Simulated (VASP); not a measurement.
## ZrSnTe: relaxation of cell and atoms with LDA+U

ZrSnTe:

```xyz
6
Lattice="4.0971 0.0000 0.0000 0.0000 4.0971 0.0000 0.0000 0.0000 8.7858" Properties=species:S:1:pos:R:3 pbc="T T T"
Te    0.0000    2.0485    3.3438
Te    2.0485    0.0000    5.4421
Sn    2.0485    2.0485    0.0000
Sn    0.0000    0.0000    0.0000
Zr    0.0000    2.0485    6.4702
Zr    2.0485    0.0000    2.3156
```

The cell comes from a database or a generator and needn't be the stable form of this composition.

```yaml
Program: VASP 6.6.1
Task: relaxation of cell and atoms
Functional: LDA
Potentials_or_basis: VASP PAW LDA potentials, release 64 (Te, Sn_d, Zr_sv)
Cutoff: 600 eV
k_mesh: 5 × 5 × 3
Occupations: fermi-dirac, width 0.05 eV
Spin: no spin polarisation
Hubbard_terms: Zr d U = 5 eV
Further_INCAR_settings: ALGO = Normal; EDIFF = 1e-07; IBRION = 2; EDIFFG = -0.02; NSW = 60; ISIF = 3
```

```
Relaxed volume                         : 24.20 Å³/atom
Relaxed cell                           : a = 4.072 Å, b = 4.072 Å, c = 8.759 Å, α = 90.00°, β = 90.00°, γ = 90.00°
Space group after relaxing (to 0.05 Å) : P4/nmm (No. 129)
Energy gained by relaxing              : 2.1 meV/atom
Ionic steps                            : 5
Pressure after relaxing                : 0.0 GPa
Largest force after relaxing           : 0.014 eV/Å
Band gap on the k mesh                 : none (metal or under the smearing width)
```

Forces on the atoms (eV/Å):
```
Te   0.000  0.000  0.009
Te   0.000  0.000 -0.009
Sn   0.000  0.000  0.000
Sn   0.000  0.000  0.000
Zr   0.000  0.000  0.014
Zr   0.000  0.000 -0.014
```

Stress tensor (GPa, compression positive):
```
 0.04  0.00  0.00
 0.00  0.04  0.00
 0.00  0.00 -0.08
```

The path:
```tsv
step	energy change (eV)	largest force (eV/Å)	pressure (GPa)	volume (Å³)
1	0.0000	0.1409	-1.34	147.48
2	-0.0017	0.1172	1.43	143.13
3	-0.0103	0.1301	0.06	145.19
4	-0.0117	0.0808	0.04	145.19
5	-0.0125	0.0136	0.00	145.20
```

Final structure:
```
Te Sn Zr
1.0
     4.07158    0.00000    0.00000
     0.00000    4.07158    0.00000
     0.00000    0.00000    8.75891
Te Sn Zr
2 2 2
Direct
  0.00000 0.50000 0.38265
  0.50000 0.00000 0.61735
  0.50000 0.50000 0.00000
  0.00000 0.00000 0.00000
  0.00000 0.50000 0.73587
  0.50000 0.00000 0.26413
```

Levels at points of the mesh, in eV from the Fermi level:
```tsv
k point	band 29	band 30	band 31	band 32	band 33	band 34	band 35	band 36
(0.00, 0.00, 0.00)	-1.90	-1.44	-1.44	-0.93	-0.11	0.20	0.79	0.79
```

Eigenvalues of the final occupation matrices:
| site | spin | trace | eigenvalues |
| --- | --- | --- | --- |
| site 5 d | 1 | 0.70 | 0.11 0.12 0.12 0.18 0.18 |
| site 5 d | 2 | 0.70 | 0.11 0.12 0.12 0.18 0.18 |
| site 6 d | 1 | 0.70 | 0.11 0.12 0.12 0.18 0.18 |
| site 6 d | 2 | 0.70 | 0.11 0.12 0.12 0.18 0.18 |

It took 4.4 min on 1 thread of Intel(R) Xeon(R) Platinum 8488C (Sapphire Rapids), on a shared host, peak memory 0.29 GiB.

Caveat: U without spin polarisation on a metal has little footing; the U is typed as a test and isn't derived for this compound. Spin-orbit coupling is left out, which matters for the levels of Te.
